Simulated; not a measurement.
The system is GdPd3.

```
Gd Pd
1.0
     4.08000    0.00000    0.00000
     0.00000    4.08000    0.00000
     0.00000    0.00000    4.08000
Gd Pd
1 3
Cartesian
  0.0000 0.0000 0.0000
  2.0400 2.0400 0.0000
  2.0400 0.0000 2.0400
  0.0000 2.0400 2.0400
```

```yaml
Program: an electronic-structure code
Task: single point
Functional: PBEsol
Potentials_or_basis: built-in PAW
Cutoff: "420 eV (not typed: the program's choice for these potentials)"
k_mesh: 7 × 7 × 7
Occupations: fermi-dirac, width 0.05 eV
Spin: collinear spin, ferromagnetic start
Starting_moments: "[7.0, 0.0, 0.0, 0.0] μB"
```

On this cell: pressure -0.8 GPa; largest force zero by symmetry; net moment 7.05 μB per cell; site moments Gd +6.92; Pd +0.01 μB; band gap on the k mesh none (metal or under the smearing width).

The same run follows on a disturbed copy (atoms moved at random, drawn with an rms of 0.05 Å):

```
Gd Pd
1.0
     4.08000    0.00000    0.00000
     0.00000    4.08000    0.00000
     0.00000    0.00000    4.08000
Gd Pd
1 3
Direct
  0.98863 0.00266 0.99594
  0.50798 0.49759 0.00751
  0.48691 0.99282 0.49761
  0.00247 0.49800 0.49406
```

What changes?

The energy (extrapolated to zero smearing) moves by +6.4 meV/atom; pressure -0.6 GPa; largest force 0.434 eV/Å; net moment 7.05 μB per cell; site moments Gd +6.91; Pd +0.01 μB; band gap on the k mesh none (metal or under the smearing width).

Forces on the atoms (eV/Å):
```
Gd   0.241 -0.132 -0.012
Pd  -0.362  0.023 -0.238
Pd   0.216  0.099  0.076
Pd  -0.095  0.009  0.174
```

Stress tensor (GPa, compression positive):
```
-0.51  0.02  0.04
 0.02 -0.49  0.06
 0.04  0.06 -0.71
```

Caveats: spin-orbit coupling is left out, which moves the levels of the heavy elements; without U or exact exchange the f levels are misplaced, which can shift volumes; the PAW data sets come from PBE, with cores solved anew for the run's functional, which leaves a small shift of forces and pressure.

Cost: of two timed runs behind this (PBEsol single point; inputs of 4 atoms), the shorter needed 8.9 s of wall time and the longer 1.9 min, on 2 threads of Arm Neoverse V1. Launch command: `dft run input.yaml --threads 2 --pin off --max-ram 5632MiB --backend cpu --events-out ev --progress --plain --runs-dir out`. The hosts were shared, so the times are rough. The program was a development build.
